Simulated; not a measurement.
NaHO:

```
CELL_PARAMETERS angstrom
1.68429 -5.45126 0.00000
1.68429 5.45126 0.00000
0.00000 0.00000 3.35314
ATOMIC_POSITIONS crystal
Na 0.66069 0.33931 0.25000
Na 0.33931 0.66069 0.75000
O 0.13047 0.86953 0.75000
O 0.86953 0.13047 0.25000
H 0.95804 0.04196 0.25000
H 0.04196 0.95804 0.75000
```

The cell comes from a database or a generator and needn't be the stable form of this composition.

| Property | Result |
| --- | --- |
| Program | unnamed code |
| Task | single point |
| Functional | PBE |
| Potentials or basis | built-in PAW |
| Cutoff | 420 eV (not typed: the program's choice for these potentials) |
| k mesh | 8 × 8 × 8 |
| Occupations | fermi-dirac, width 0.05 eV |
| Spin | no spin polarisation |

On this cell: pressure 3.3 GPa; largest force 0.235 eV/Å; band gap on the k mesh 3.17 eV, direct.

The same run follows on a disturbed copy (atoms moved at random, drawn with an rms of 0.05 Å):

```
Na O H
1.0
     1.68429   -5.45126    0.00000
     1.68429    5.45126    0.00000
     0.00000    0.00000    3.35314
Na O H
2 2 2
Direct
  0.64116 0.33525 0.26097
  0.34399 0.67325 0.74471
  0.13010 0.86456 0.76468
  0.87949 0.14039 0.25973
  0.95722 0.03743 0.25925
  0.05087 0.97301 0.76613
```

Question: What does the disturbed cell give?

Answer: The energy moves by +14.6 meV/atom; pressure 0.7 GPa; largest force 2.428 eV/Å; band gap on the k mesh 3.02 eV, direct.

Forces on the atoms (eV/Å):
```
Na   0.138 -0.162  0.006
Na  -0.028 -0.228  0.136
O    0.026  2.428 -0.017
O   -0.019 -0.718 -0.098
H    0.010  0.732  0.005
H   -0.127 -2.052 -0.032
```

Stress tensor (GPa, compression positive):
```
 3.18 -0.22  0.01
-0.22 -4.28 -0.08
 0.01 -0.08  3.10
```

A k mesh can miss the band edges.

Cost: of two timed runs behind this (PBE single point; inputs of 6 atoms), the shorter took 3.4 s of wall time and the longer 16 s, on 2 threads of Arm Neoverse V1. Launch command: `dft run input.yaml --threads 2 --pin off --max-ram 5120MiB --backend cpu --events-out ev --progress --plain --runs-dir out`. The hosts were shared, and the program was a development build.
